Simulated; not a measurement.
**Calculated gradients and hyperfine constants around a point defect for ZrO2 with Gd replacing Zr**

Defect: Gd replacing Zr, cell charge -1, 24 atoms; a supercell of ZrO2 (fluorite type, Fm-3m) built from a COD entry, with the ions relaxed around the defect (PBE).

Space group Fm-3m (No. 225); a = 10.1400 Å.

```csv
site,Wyckoff,site symmetry,x,y,z
Gd,4a,m-3m,0.0000,0.0000,0.0000
Zr2,24d,m.mm,0.2500,0.2500,0.0000
Zr8,4b,m-3m,0.5000,0.5000,0.5000
O9,32f,.3m,0.1306,0.1306,0.1306
O12,32f,.3m,0.6233,0.3767,0.3767
```

One atom of each set is listed; the run and its k-mesh use a cell of 24 atoms with edges of 7.17, 7.17, 7.17 Å.

All values are calculated (DFT, PBE, plane waves and PAW, scalar-relativistic, collinear spin, 420 eV cutoff, Γ-centred 3×3×3 k-points, Fermi–Dirac smearing 0.01 eV, cell charge -1), not measured. Start moments as typed (μB): 7 on each Gd, none on the rest.

V_zz is the principal component of the electric field gradient with the largest magnitude, η = (V_xx − V_yy)/V_zz and C_Q = eQV_zz/h.

Moments used: Q(157Gd) = 1350 mb; Q(17O) = -25.58 mb; Q(91Zr) = -176.0 mb.

A_iso = (2μ₀/3) g_e μB g_N μN ρ_s(0)/(2S h), the Fermi-contact part, from the all-electron spin density at the nucleus; none is given for heavy atoms that carry spin.

(1) What gradients do the nuclei at and around the defect feel?

Answers

(1) The cell carries 7 unpaired electrons (S = 7/2).

| site | atoms alike | distance (Å) | V_zz (10²¹ V/m²) | η | C_Q (MHz) | m (μB) | A_iso (MHz) |
| --- | --- | --- | --- | --- | --- | --- | --- |
| Gd | 1 | 0.00 | 0.00 | – | 0 | 6.77 | – |
| O9 | 8 | 2.29 | -1.22 | 0.00 | 0.757 | 0.01 | -0.2 (17O) |
| Zr2 | 6 | 3.59 | 2.42 | 0.74 | -10.3 | 0.00 | -0.2 (91Zr) |
| O12 | 8 | 4.21 | -1.10 | 0.00 | 0.681 | 0.00 | 0.0 (17O) |
| Zr8 | 1 | 5.07 | 0.00 | – | 0 | 0.00 | -0.2 (91Zr) |

In the pure host every site is cubic and has no gradient, so all of these come from the defect and its images.

The impurity has 8 O at 2.29 Å.

The defect repeats with the cell of 24 atoms, so it feels its images. Zr2, O12 and Zr8 lie about as near to a second image as to the first, so V_zz and η there (zeros too) aren't those beside a lone defect. The relaxation keeps the site symmetry m-3m of the start, so the impurity can't leave its site; a start off the site could end lower. This high-symmetry form of ZrO2 is unstable when cold, to shifts of the oxygen columns, towards the tetragonal form. The symmetry of the cell holds that distortion back, wholly or in part, and it would change the field gradients, the more the larger the distortion. A uniform background compensates the cell's charge. Without spin–orbit coupling the gradients at and beside Gd can be off by some per cent, at some sites by more. The cell keeps the host's lattice, and with the defect in it the PBE pressure is 10 GPa (in a charged cell this depends on the convention for the mean potential). Semilocal functionals spread defect spins too far and underestimate core polarisation. Measured constants also hold orbital terms, which on transition-metal ions can be as large as the contact part and opposite in sign. On Gd A_iso is a small difference of large parts, and can be wrong severalfold and even in sign.

The run behind this (24 atoms in its input) took 92 s of wall time on one thread of Arm Neoverse V1. Launch command: `dft run input.yaml --threads 1 --pin off --max-ram 3072MiB --backend cpu --events-out ev --progress --plain --runs-dir out`. The machine was shared, and the program was a development build.
